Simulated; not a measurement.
**Zone-centre modes in Si**

These are results of DFT PBE, scalar-relativistic, plane waves, PAW, not measurements. Settings: plane waves to 420 eV, k-mesh 8×8×8 (Γ-centred), Gaussian smearing 0.05 eV. No spin polarisation.

The starting cell (relaxed at this level):

```yaml
crystal:
  lattice:
    - [0.00000, 2.73488, 2.73488]
    - [2.73488, 0.00000, 2.73488]
    - [2.73488, 2.73488, 0.00000]
  atoms:
    - { symbol: Si, position: [0.50000, 0.50000, 0.50000] }
    - { symbol: Si, position: [0.75000, 0.75000, 0.75000] }
```

Harmonic modes by finite displacements of 0.02 Å, without the LO–TO term.

Task: At this geometry, is the structure stable against these modes?

Result: Yes: no mode is imaginary beyond 10 cm⁻¹, and only the three translations lie near zero.

Task: List the wavenumbers in cm⁻¹.

Result: 0, 0, 0, 503, 503, 503.

Cost: 1 run of about 0.034 core-minutes, on Intel Xeon 6975P-C (Granite Rapids) (shared hosts).